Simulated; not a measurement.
# From the elastic tensor of ZrB to moduli and sound speeds

Method: DFT PBE, scalar-relativistic, plane waves, PAW. Cutoff 420 eV, 14×14×14 k-points (Γ-centred), Fermi-Dirac smearing of 0.15 eV. No spin polarisation.

Symmetry: Fm-3m, No. 225, cubic system. Conventional cell: a = 4.907 Å, b = 4.907 Å, c = 4.907 Å, α = 90.00°, β = 90.00°, γ = 90.00°. Zr (site symmetry m-3m) is surrounded by 6 B at 2.45 Å. B (site symmetry m-3m) has 6 Zr at 2.45 Å as nearest neighbours.

In a metal, frequencies and elastic constants depend on the k mesh and the smearing, soft modes and shear constants most.

Relaxed-ion constants (GPa, on the Cartesian axes of the calculation):
C11 = 353.9, C12 = 61.5, C13 = 61.5, C22 = 353.9, C23 = 61.5, C33 = 353.9, C44 = 52.8, C55 = 52.8, C66 = 52.8 GPa; the others vanish.

Density 5.738 g/cm³; 2 atoms in 29.53 Å³.

The values that follow are for a polycrystal of randomly turned grains, by Hill's mean where one number stands. In a crystal this anisotropic the Voigt and Reuss bounds lie far apart, so Hill's mean and the sound speeds and Debye temperature from it are rough.

```
Bulk modulus, Voigt / Reuss / Hill          : 159.0 / 159.0 / 159.0 GPa
Shear modulus, Voigt / Reuss / Hill         : 90.2 / 71.0 / 80.6 GPa
Young's modulus                             : 207 GPa
Poisson ratio                               : 0.283
Pugh ratio B/G                              : 1.97 (over 1.75, the rule of thumb for ductile)
Universal anisotropy index                  : 1.35
Longitudinal and transverse sound speeds    : 6814 and 3747 m/s
Debye temperature from the mean sound speed : 507 K
```

Cost: 1 run of about 0.81 core-minutes, on Intel Xeon Platinum 8488C (Sapphire Rapids) (shared hosts).